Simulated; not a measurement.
The cell is TeO2 (P4_32_12) from a database of computed structures; cell and atoms were relaxed with r2SCAN. Space group P4_32_12 (No. 96), tetragonal; conventional cell a = 4.845 Å, c = 7.704 Å, 15.07 Å³ an atom. Around Te lie 4 O at 1.88–2.13 Å; around O lie 2 Te at 1.88–2.13 Å.

```
CELL_PARAMETERS angstrom
4.84451 0.00000 0.00000
0.00000 4.84451 0.00000
0.00000 0.00000 7.70393
ATOMIC_POSITIONS crystal
Te 0.02991 0.02991 0.00000
Te 0.47009 0.52991 0.75000
Te 0.52991 0.47009 0.25000
Te 0.97009 0.97009 0.50000
O 0.26192 0.13891 0.18400
O 0.36109 0.76192 0.93400
O 0.63891 0.23808 0.43400
O 0.76192 0.36109 0.06600
O 0.23808 0.63891 0.56600
O 0.73808 0.86109 0.68400
O 0.13891 0.26192 0.81600
O 0.86109 0.73808 0.31600
```

3 runs of the program on this cell differ in the functional (and in the settings that go with it). Levels are in eV from each run's valence top; v1 is the last filled band, c1 the first empty one.

Run A, mean stress +5.5 GPa (compression positive):

| point | v4 | v3 | v2 | v1 | c1 | c2 |
| --- | --- | --- | --- | --- | --- | --- |
| Γ | -0.91 | -0.91 | -0.77 | -0.26 | 3.24 | 4.41 |
| X | -0.80 | -0.80 | -0.12 | -0.12 | 3.43 | 3.43 |
| M | -1.08 | -1.08 | -0.40 | -0.40 | 3.64 | 3.64 |
| Z | -0.73 | -0.73 | -0.40 | -0.40 | 3.91 | 3.91 |

Run B, mean stress -1.5 GPa (compression positive):

| point | v4 | v3 | v2 | v1 | c1 | c2 |
| --- | --- | --- | --- | --- | --- | --- |
| Γ | -1.21 | -1.14 | -1.14 | -0.20 | 4.41 | 5.63 |
| X | -1.04 | -1.04 | -0.18 | -0.18 | 4.57 | 4.57 |
| M | -1.37 | -1.37 | -0.40 | -0.40 | 4.78 | 4.78 |
| Z | -1.00 | -1.00 | -0.46 | -0.46 | 5.11 | 5.11 |

Run C, mean stress -1.6 GPa (compression positive):

| point | v4 | v3 | v2 | v1 | c1 | c2 |
| --- | --- | --- | --- | --- | --- | --- |
| Γ | -1.24 | -1.17 | -1.17 | -0.21 | 5.14 | 6.37 |
| X | -1.06 | -1.06 | -0.18 | -0.18 | 5.29 | 5.29 |
| M | -1.39 | -1.39 | -0.41 | -0.41 | 5.51 | 5.51 |
| Z | -1.02 | -1.02 | -0.48 | -0.48 | 5.84 | 5.84 |

**Question.** Match the runs to PBE, HSE06, PBE0.

**Answer.** A is PBE, B is HSE06, C is PBE0. In order of the gap: PBE 3.04, HSE06 4.16, PBE0 4.88 eV.

The values are computed, spin-unpolarised, and not measurements.

Spin-orbit coupling is left out, which matters wherever the heavy atoms make up the band edges.

The stress of a hybrid is loosely converged in these runs.

The meshes of the hybrids are coarse, so their gaps aren't converged to the digits shown.

Wall-clock times with 12 atoms in the input: PBE band structure, 12 s; PBE relaxation, 16 s; r2SCAN relaxation, 18 s; PBE0 single point, 50 s; HSE06 single point, 62 s. They ran on one NVIDIA H100 GPU, with 2 threads of AMD EPYC 7R13 (Zen 3). The times give a sense of scale, and aren't a controlled comparison. The hosts were shared with other jobs. The program was a development build.
